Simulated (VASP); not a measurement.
# NbN (P6_3/mmc) in VASP: further runs

The runs below take NbN through single point, with HSE06.

All numbers are computed with VASP 6.6.1; they aren't measurements. Logs are shortened: lines on timing, memory, paths and dates and some standing lists are left out, and cuts for length are marked.

## 1. Starting point

The structure is hexagonal, space group P6_3/mmc (No. 194). The conventional cell has a = 2.967 Å, b = 2.967 Å, c = 5.538 Å, α = 90.00°, β = 90.00°, γ = 120.00°. Nb (site symmetry -6m2) is surrounded by 6 N at 2.20 Å. N (site symmetry -3m) is surrounded by 6 Nb at 2.20 Å.

## 2. Single point, HSE06, collinear spin, ferromagnetic start

Input file POSCAR:

```
NbN
1.0
    2.9670017000      0.0000000000      0.0000000000
   -1.4835008500      2.5694988500      0.0000000000
    0.0000000000      0.0000000000      5.5380010600
Nb N
2 2
Direct
    0.3333333333      0.6666666667      0.2500000000
    0.6666666667      0.3333333333      0.7500000000
    0.0000000000      0.0000000000      0.0000000000
    0.0000000000      0.0000000000      0.5000000000
```

Input file INCAR.step1:

```
ALGO = Normal
EDIFF = 1E-5
ENCUT = 450
GGA = PE
ISIF = 2
ISMEAR = 0
ISPIN = 2
LASPH = T
LCHARG = F
LMAXMIX = 4
LORBIT = 11
LREAL = F
LWAVE = T
MAGMOM = 0.5 0.5 0 0
NELM = 80
PREC = Accurate
SIGMA = 0.05
```

Input file INCAR.step2:

```
ALGO = Normal
EDIFF = 1E-6
ENCUT = 450
GGA = PE
HFSCREEN = 0.2
ISIF = 2
ISMEAR = 0
ISPIN = 2
ISTART = 1
LASPH = T
LCHARG = F
LHFCALC = T
LMAXMIX = 4
LORBIT = 11
LREAL = F
LWAVE = F
MAGMOM = 0.5 0.5 0 0
NELM = 80
PREC = Accurate
PRECFOCK = Fast
SIGMA = 0.05
```

Input file KPOINTS:

```
k-points
0
Gamma
  5 5 3
```

Potentials or basis: VASP PAW PBE potentials, release 64 (Nb_sv, N).

Run with:

```sh
$ cat potpaw_PBE.64/Nb_sv/POTCAR potpaw_PBE.64/N/POTCAR > POTCAR
$ cp INCAR.step1 INCAR
$ mpirun -np 1 vasp_std > vasp.out
$ cp INCAR.step2 INCAR
$ mpirun -np 1 vasp_std > vasp.out
```

OUTCAR:

```text
EDIFF = 1E-6
   ENCUT = 450
   GGA = PE
   HFSCREEN = 0.2
   ISIF = 2
   ISMEAR = 0
   ISPIN = 2
   ISTART = 1
   LASPH = T
   LHFCALC = T
   LORBIT = 11
   LREAL = F
   NELM = 80
   PREC = Accurate
   PRECFOCK = Fast

 ion  position               nearest neighbor table
   1  0.333  0.667  0.250-   3 2.20   4 2.20   3 2.20   4 2.20   3 2.20   4 2.20
   2  0.667  0.333  0.750-   3 2.20   4 2.20   3 2.20   4 2.20   3 2.20   4 2.20
   3  0.000  0.000  0.000-   1 2.20   2 2.20   2 2.20   1 2.20   2 2.20   1 2.20
   4  0.000  0.000  0.500-   1 2.20   2 2.20   2 2.20   1 2.20   2 2.20   1 2.20

  LATTYP: Found a hexagonal cell.
 ALAT       =     2.9670017000
 C/A-ratio  =     1.8665311382

  Lattice vectors:

 A1 = (   2.9670017000,   0.0000000000,   0.0000000000)
 A2 = (  -1.4835008500,   2.5694988500,   0.0000000000)
 A3 = (   0.0000000000,   0.0000000000,   5.5380010600)

Analysis of symmetry for initial positions (statically):
=====================================================================
 Subroutine PRICEL returns:
 Original cell was already a primitive cell.

 Routine SETGRP: Setting up the symmetry group for a
 hexagonal supercell.

 Subroutine GETGRP returns: Found 24 space group operations
 (whereof 12 operations were pure point group operations)
 out of a pool of 24 trial point group operations.

The static configuration has the point symmetry D_3d.
 The point group associated with its full space group is D_6h.

Analysis of symmetry for dynamics (positions and initial velocities):
=====================================================================
 Subroutine PRICEL returns:
 Original cell was already a primitive cell.

 Routine SETGRP: Setting up the symmetry group for a
 hexagonal supercell.

 Subroutine GETGRP returns: Found 24 space group operations
 (whereof 12 operations were pure point group operations)
 out of a pool of 24 trial point group operations.

The dynamic configuration has the point symmetry D_3d.
 The point group associated with its full space group is D_6h.

Analysis of structural, dynamic, and magnetic symmetry:
=====================================================================
 Subroutine PRICEL returns:
 Original cell was already a primitive cell.

 Routine SETGRP: Setting up the symmetry group for a
 hexagonal supercell.

 Subroutine GETGRP returns: Found 24 space group operations
 (whereof 12 operations were pure point group operations)
 out of a pool of 24 trial point group operations.

[... 126 lines left out ...]
   IVDW    =     0    specifies the selected vdW correction
   LEPSILON=     F    determine dielectric tensor
   LRPA    =     F    only Hartree local field effects (RPA)
 spin polarized calculation
 Gauss-broadening in eV      SIGMA  =   0.05
  energy-cutoff  :      450.00
  volume of cell :       42.22
 maximum number of plane-waves:       927
 NGX is ok and might be reduce to    24
  NGX = 12; NGY = 12; NGZ = 24

 number of electron      36.0000006 magnetization      -0.0000359

 number of electron      36.0000006 magnetization       0.0000725

 Free energy of the ion-electron system (eV)
  ---------------------------------------------------
  ext. energy  EPLUGINS =         0.00000000
  ---------------------------------------------------
  free energy    TOTEN  =       -49.48778694 eV

  energy without entropy =      -49.48658853  energy(sigma->0) =      -49.48718773

 E-fermi :  13.8037     XC(G=0): -10.9318

 val. band max:       13.6320219898   @ k =   0.4000  -0.0000   0.0000
 cond. band min:      13.8273072492   @ k =   0.0000   0.0000   0.3333
 fundamental gap:      0.1952852594
 Fermi energy:        13.8037009687

 spin component 1

 k-point     1 :       0.0000    0.0000    0.0000
  band No.  band energies     occupation
      1     -46.4887      1.00000
      2     -46.3993      1.00000
      3     -21.8550      1.00000
      4     -20.9056      1.00000
      5     -20.5367      1.00000
      6     -20.5367      1.00000
[... 249 lines left out ...]
     22      17.6729      0.00000
     23      17.9069      0.00000
 Fermi energy:        13.8037009687

 spin component 2

 k-point     1 :       0.0000    0.0000    0.0000
  band No.  band energies     occupation
      1     -46.4887      1.00000
      2     -46.3993      1.00000
      3     -21.8550      1.00000
      4     -20.9056      1.00000
      5     -20.5366      1.00000
      6     -20.5366      1.00000
[... 249 lines left out ...]
     22      17.6730      0.00000
     23      17.9069      0.00000

------------------------ aborting loop because EDIFF is reached ----------------------------------------

  FORCE on cell =-STRESS in cart. coord.  units (eV):
  Direction    XX          YY          ZZ          XY          YZ          ZX
  --------------------------------------------------------------------------------------
  -------------------------------------------------------------------------------------
  Total       -1.8195891     -1.8195891      0.1545171      0.0000000      0.0000000      0.0000000
  in kB      -69.0501546    -69.0501548      5.8636473      0.0000000      0.0000000      0.0000000
  external PRESSURE =     -44.0788874 kB  Pullay stress =       0.0000000 kB

 VOLUME and BASIS-vectors are now :
 -----------------------------------------------------------------------------
  energy-cutoff  :      450.00
  volume of cell :       42.22
      direct lattice vectors                 reciprocal lattice vectors
     2.967001700  0.000000000  0.000000000     0.337040589  0.194590474  0.000000000
    -1.483500850  2.569498850  0.000000000     0.000000000  0.389180949  0.000000000
     0.000000000  0.000000000  5.538001060     0.000000000  0.000000000  0.180570569

 POSITION                                       TOTAL-FORCE (eV/Angst)
 -----------------------------------------------------------------------------------
     -0.00000      1.71300      1.38450         0.000000     -0.000000     -0.000000
      1.48350      0.85650      4.15350        -0.000000      0.000000     -0.000000
      0.00000      0.00000      0.00000        -0.000000      0.000000      0.000000
      0.00000      0.00000      2.76900        -0.000000      0.000000      0.000000
 -----------------------------------------------------------------------------------
    total drift:                                0.000000      0.000000      0.000000

  FREE ENERGIE OF THE ION-ELECTRON SYSTEM (eV)
  ---------------------------------------------------
  free  energy   TOTEN  =       -49.4877869404 eV

  energy  without entropy=      -49.4865885257  energy(sigma->0) =      -49.48718773

 total charge

# of ion       s       p       d       tot
------------------------------------------
    1        2.151   6.077   2.379  10.608
    2        2.151   6.077   2.379  10.608
    3        1.241   2.517   0.000   3.758
    4        1.241   2.517   0.000   3.758
--------------------------------------------------
tot          6.783  17.189   4.759  28.731

 magnetization (x)

# of ion       s       p       d       tot
------------------------------------------
    1       -0.000  -0.000   0.000   0.000
    2       -0.000  -0.000   0.000   0.000
    3       -0.000   0.000   0.000   0.000
    4       -0.000   0.000   0.000   0.000
--------------------------------------------------
tot         -0.000   0.000   0.000   0.000
```

OUTCAR.step1:

```text
EDIFF = 1E-5
   ENCUT = 450
   GGA = PE
   ISIF = 2
[... 777 lines left out ...]
------------------------------------------
    1        2.154   6.067   2.447  10.668
    2        2.154   6.067   2.447  10.668
    3        1.241   2.505   0.000   3.746
    4        1.241   2.505   0.000   3.746
--------------------------------------------------
tot          6.791  17.144   4.894  28.829

 magnetization (x)

# of ion       s       p       d       tot
------------------------------------------
    1       -0.000   0.000   0.000   0.000
    2       -0.000   0.000   0.000   0.000
    3        0.000  -0.000   0.000   0.000
    4        0.000  -0.000   0.000   0.000
--------------------------------------------------
tot         -0.000   0.000   0.000   0.000
```

OSZICAR.step1:

```text
N       E                     dE             d eps       ncg     rms          rms(c)
DAV:   1     0.376363628953E+03    0.37636E+03   -0.18679E+04   920   0.147E+03
DAV:   2    -0.141549171400E+02   -0.39052E+03   -0.38009E+03  1096   0.580E+02
DAV:   3    -0.460831565429E+02   -0.31928E+02   -0.31235E+02  1643   0.129E+02
DAV:   4    -0.478651220317E+02   -0.17820E+01   -0.17723E+01  1364   0.269E+01
DAV:   5    -0.479321433975E+02   -0.67021E-01   -0.66987E-01  1540   0.520E+00    0.182E+01
DAV:   6    -0.417468747075E+02    0.61853E+01   -0.42255E+01  1378   0.406E+01    0.637E+00
DAV:   7    -0.416442886225E+02    0.10259E+00   -0.29502E+00  1657   0.114E+01    0.398E+00
DAV:   8    -0.416328157122E+02    0.11473E-01   -0.25957E-01  1275   0.334E+00    0.136E+00
DAV:   9    -0.416303971525E+02    0.24186E-02   -0.45694E-02  1629   0.175E+00    0.786E-01
DAV:  10    -0.416312701228E+02   -0.87297E-03   -0.40022E-03  1342   0.457E-01    0.325E-01
DAV:  11    -0.416313414901E+02   -0.71367E-04   -0.23253E-03  1327   0.445E-01    0.752E-02
DAV:  12    -0.416313943215E+02   -0.52831E-04   -0.25818E-04  1465   0.141E-01    0.218E-02
DAV:  13    -0.416313865279E+02    0.77936E-05   -0.14956E-05   869   0.461E-02
   1 F= -.41631387E+02 E0= -.41630250E+02  d E =-.227380E-02  mag=    -0.0001
```

It took 23 min on 1 thread of AMD EPYC 7R13 (Zen 3), shared host; peak memory 0.25 GiB.

What came out:

- Free energy: -49.4878 eV
- Band gap on the k mesh: none (metal or under the smearing width)
- Net moment: 0.00 μB per cell
- Valence electrons inside the program's atomic spheres: Nb 10.61; N 3.76

Caveat: the k mesh is coarse (spacing up to 0.49 Å⁻¹), so the values aren't converged, least of all with exact exchange; the cutoff is under 1.25 times the usual one of these potentials, so pressure, stress and relaxed cells hold a basis-set (Pulay) error; the PAW data sets were made with another functional, which shifts forces and pressure a little.

## 3. Single point, HSE06, collinear spin, antiferromagnetic start

POSCAR is that of step 2.

Input file INCAR.step1:

```
ALGO     = Normal         # electronic algorithm
EDIFF    = 1E-5           # SCF threshold, eV
ENCUT    = 450            # plane-wave cutoff, eV
GGA      = PE             # functional
ISIF     = 2              # what is computed and relaxed
ISMEAR   = 0              # smearing method
ISPIN    = 2              # spin polarisation
LASPH    = True           # aspherical terms in the spheres
LCHARG   = False          # write CHGCAR
LMAXMIX  = 4              # l up to which the mixer works
LORBIT   = 11             # projections on sites
LREAL    = False          # projectors in reciprocal space
LWAVE    = True           # write WAVECAR
MAGMOM   = 0.5 -0.5 0 0   # initial moments
NBANDS   = 30             # bands
NELM     = 100            # most SCF steps
PREC     = Accurate       # precision mode
SIGMA    = 0.05           # smearing width, eV
```

Input file INCAR.step2:

```
ALGO     = Normal         # electronic algorithm
EDIFF    = 1E-7           # SCF threshold, eV
ENCUT    = 450            # plane-wave cutoff, eV
GGA      = PE             # functional
HFSCREEN = 0.2            # screening, 1/A
ISIF     = 2              # what is computed and relaxed
ISMEAR   = 0              # smearing method
ISPIN    = 2              # spin polarisation
ISTART   = 1            
LASPH    = True           # aspherical terms in the spheres
LCHARG   = False          # write CHGCAR
LHFCALC  = True           # exact exchange
LMAXMIX  = 4              # l up to which the mixer works
LORBIT   = 11             # projections on sites
LREAL    = False          # projectors in reciprocal space
LWAVE    = False          # write WAVECAR
MAGMOM   = 0.5 -0.5 0 0   # initial moments
NBANDS   = 30             # bands
NELM     = 100            # most SCF steps
PREC     = Accurate       # precision mode
PRECFOCK = Fast         
SIGMA    = 0.05           # smearing width, eV
```

KPOINTS is that of step 2.

Potentials or basis: VASP PAW PBE potentials, release 64 (Nb_sv, N).

Run with:

```sh
$ cat potpaw_PBE.64/Nb_sv/POTCAR potpaw_PBE.64/N/POTCAR > POTCAR
$ cp INCAR.step1 INCAR
$ mpirun -np 1 vasp_std > vasp.out
$ cp INCAR.step2 INCAR
$ mpirun -np 1 vasp_std > vasp.out
```

Wall time 16 min (1 thread of Intel Xeon 6975P-C (Granite Rapids), shared host); peak memory 0.29 GiB.

Results (log left out):

```
Free energy                                           : -49.4878 eV
Band gap on the k mesh                                : none (metal or under the smearing width)
Net moment                                            : 0.00 μB per cell
Valence electrons inside the program's atomic spheres : Nb 10.61; N 3.76
```

Levels at points of the mesh, in eV from the Fermi level:
Spin up:
```
           k point  band 16  band 17  band 18  band 19  band 20  band 21
(0.00, 0.00, 0.00)    -3.64    -3.60    -1.16    -1.16     0.58     0.73
```
Spin down:
| k point | band 14 | band 15 | band 16 | band 17 | band 18 | band 19 | band 20 | band 21 | band 22 | band 23 |
| --- | --- | --- | --- | --- | --- | --- | --- | --- | --- | --- |
| (0.00, 0.00, 0.00) | -4.96 | -4.96 | -3.64 | -3.60 | -1.16 | -1.16 | 0.58 | 0.73 | 0.73 | 2.89 |

Caveat: the k mesh is coarse (spacing up to 0.49 Å⁻¹), so the values aren't converged, least of all with exact exchange; the cutoff is under 1.25 times the usual one of these potentials, so pressure, stress and relaxed cells hold a basis-set (Pulay) error; the PAW data sets were made with another functional, which shifts forces and pressure a little.
